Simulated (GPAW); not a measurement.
The system is HfTe2.

```
CELL_PARAMETERS angstrom
3.99240 0.00000 0.00000
-1.99620 3.45752 0.00000
0.00000 0.00000 7.03236
ATOMIC_POSITIONS crystal
Hf 0.00000 0.00000 0.00000
Te 0.66667 0.33333 0.75270
Te 0.33333 0.66667 0.24730
```

The cell is a database's computed one.

- Program: GPAW 26.7.0
- Task: relaxation of cell and atoms
- Functional: LDA
- Potentials or basis: the program's PAW data sets (release 1.2.1) made for this functional
- Cutoff: 600 eV
- Basis: pw
- k mesh: 6 × 6 × 3
- Occupations: fermi-dirac, width 0.05 eV
- Spin: no spin polarisation

At the start: pressure -3.9 GPa; volume 32.36 Å³/atom.

**Question.** How do energy, volume and symmetry change on relaxing?

**Answer.** Over 11 steps the energy falls by 53.2 meV/atom and the volume is 27.56 Å³/atom (-14.8 %); space group P-3m1 (No. 164, to 0.05 Å).

The path:
```csv
step,energy change (eV),largest force (eV/Å),pressure (GPa),volume (Å³)
1,0.0000,0.2301,-3.94,97.07
2,-0.0264,0.0958,-3.23,95.98
3,-0.0752,0.4484,-0.06,91.52
4,-0.0809,0.4160,-0.10,91.28
5,-0.1143,0.0442,-0.20,87.60
6,-0.1157,0.0599,-0.22,87.73
7,-0.1255,0.1388,-0.35,87.78
8,-0.1405,0.1993,-0.41,86.55
9,-0.1508,0.1443,-0.05,83.57
10,-0.1577,0.0844,-0.10,83.55
11,-0.1597,0.0056,0.01,82.68
```

Final structure:
```
Hf Te
1.0
     3.83840    0.00000    0.00000
    -1.91920    3.32415    0.00000
     0.00000    0.00000    6.47998
Hf Te
1 2
Cartesian
  0.0000 0.0000 0.0000
  1.9192 1.1080 4.7153
  0.0000 2.2161 1.7646
```

Caveat: the real-space grid changes only in steps as the cell moves.

A run of the LDA cell relaxation behind this (3 atoms in its input) needed 4.4 min of wall time on one thread of Arm Neoverse V1. The host was shared with other jobs.
